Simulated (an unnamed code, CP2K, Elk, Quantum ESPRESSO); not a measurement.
Cost and result for the equilibrium volume of GaP

**What was measured.** The equilibrium volume of GaP (F-43m) is reported as 20.24 Å³/atom at 298 K (a printed reference work). The runs below try to reproduce it.

The structure is cubic, space group F-43m (No. 216). Conventional cell: a = 5.451 Å, b = 5.451 Å, c = 5.451 Å, α = 90.00°, β = 90.00°, γ = 90.00°. Ga (site symmetry -43m) is surrounded by 4 P at 2.36 Å. P (site symmetry -43m) has 4 Ga at 2.36 Å as nearest neighbours.

| rung | level | program and potentials | cutoff (eV) | k mesh | smearing | task | core time | chip | equilibrium volume (Å³/atom) | miss | notes |
| --- | --- | --- | --- | --- | --- | --- | --- | --- | --- | --- | --- |
| GGA + dispersion | revPBE+D4 | unnamed code, all-electron LAPW, scalar-relativistic | - | 8 × 8 × 8 | fermi-dirac 0.05 | relaxation of cell and atoms | 49 s | Intel Xeon Skylake/Cascade Lake | 19.72 | -2.6 % | - |
| GGA + dispersion | RPBE+D4 | unnamed code, all-electron LAPW, scalar-relativistic | - | 8 × 8 × 8 | fermi-dirac 0.05 | relaxation of cell and atoms | 52 s | Intel Xeon Skylake/Cascade Lake | 19.66 | -2.9 % | - |
| GGA | revPBE | unnamed code, all-electron LAPW, scalar-relativistic | - | 8 × 8 × 8 | fermi-dirac 0.05 | relaxation of cell and atoms | 60 s | Intel Xeon Skylake/Cascade Lake | 21.26 | +5.0 % | - |
| GGA | PBEsol | Quantum ESPRESSO, PseudoDojo 0.4.1 SR PBEsol standard | 1088 | 8 × 8 × 8 | fermi-dirac 0.05 | equation of state | - | Intel Xeon Platinum 8488C Sapphire Rapids | 20.12 | -0.6 % | - |
| LDA | LDA | CP2K, GTH_POTENTIALS Ga GTH-PADE-q13, P GTH-PADE-q5; TZVP-MOLOPT-PBE-GTH basis | - | 8 × 8 × 8 | fermi-dirac 0.1 | equation of state | - | Arm Neoverse V1 | 19.65 | -2.9 % | atomic basis |
| GGA + dispersion | revPBE+D4 | Elk, all-electron APW+lo, large basis | - | 6 × 6 × 6 | fermi-dirac 0.05 | equation of state | - | Arm Neoverse N1 | 19.74 | -2.5 % | - |

Times are single runs on shared hosts, so they are rough; meshes, cutoffs and the tasks' sizes weigh on the time. All rows: no spin polarisation. Smearing widths are in eV. Meshes differ between rows, which moves values too. Meshes are those of the run's cell of 2 atoms unless a note names another. Relaxations start from the cell shown or near it and stop with a little pressure left. Misses use the values as printed. Runs on faulty files, with rough fits or with known faults for this quantity aren't shown. No row holds spin-orbit coupling.

By rung: GGA + dispersion 19.66 to 19.74; GGA 20.12 to 21.26; LDA in atomic bases 19.65 (Å³/atom). Measured: 20.24 Å³/atom at 298 K (a printed reference work). Closest, coarse meshes and atomic bases left aside, is PBEsol (-0.6 %). The runs are for a static lattice, while measurements hold temperature and zero-point motion.

Quantum ESPRESSO was version 7.5.
